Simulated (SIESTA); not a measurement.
Crystal: HgTe.

```xyz
2
Lattice="-3.0456 3.0456 1.5594 3.0456 -3.0456 1.5594 3.0456 3.0456 -1.5594" Properties=species:S:1:pos:R:3 pbc="T T T"
Hg    0.0000    3.0456    0.7797
Te    0.0000    0.0000    0.0000
```

Measurements of this composition are mostly on another form, of space group No. 216.

* Program: SIESTA 5.4.2
* Task: single point
* Functional: PBEsol
* Potentials or basis: PseudoDojo 0.4 standard (PBEsol files)
* Basis: DZP (energy shift 0.003 Ry; two zetas on semicore shells)
* Grid cutoff: 800 Ry
* Energy shift: 0.003 Ry
* k mesh: 10 × 10 × 10
* Occupations: fermi-dirac, width 0.05 eV
* Spin: no spin polarisation

On this cell: pressure -4.5 GPa; largest force under 0.003 eV/Å; band gap on the k mesh none (metal or under the smearing width).

The same run follows on a disturbed copy (atoms moved at random, drawn with an rms of 0.05 Å):

```
CELL_PARAMETERS angstrom
-3.04560 3.04560 1.55941
3.04560 -3.04560 1.55941
3.04560 3.04560 -1.55941
ATOMIC_POSITIONS crystal
Hg 0.75864 0.25433 0.50430
Te 0.99505 0.99696 0.99825
```

Task: What does the disturbed cell give?

Result: The energy (extrapolated to zero smearing) moves by +0.5 meV/atom; pressure -4.4 GPa; largest force 0.051 eV/Å; band gap on the k mesh none (metal or under the smearing width).

Forces on the atoms (eV/Å):
```
Hg   0.001 -0.050 -0.003
Te  -0.001  0.050  0.003
```

Stress tensor (GPa, compression positive):
```
-6.70  0.00  0.00
 0.00 -6.66 -0.05
 0.00 -0.05  0.04
```

Caveats: short orbitals over semicore shells can move pressures by several GPa; the valence orbitals were made in a potential fitted to the semicore shell under them, which widens gaps by tenths of an eV or more; the basis of atomic orbitals isn't converged, which shifts pressures, moduli and gaps.

Run times: of two timed runs behind this (PBEsol single point; inputs of 2 atoms), the shorter took 64 s of wall time and the longer 68 s, on one thread of Arm Neoverse V2. Launch command of the longer: `siesta HgTe.fdf > HgTe.out 2>&1`. The hosts were shared with other jobs.
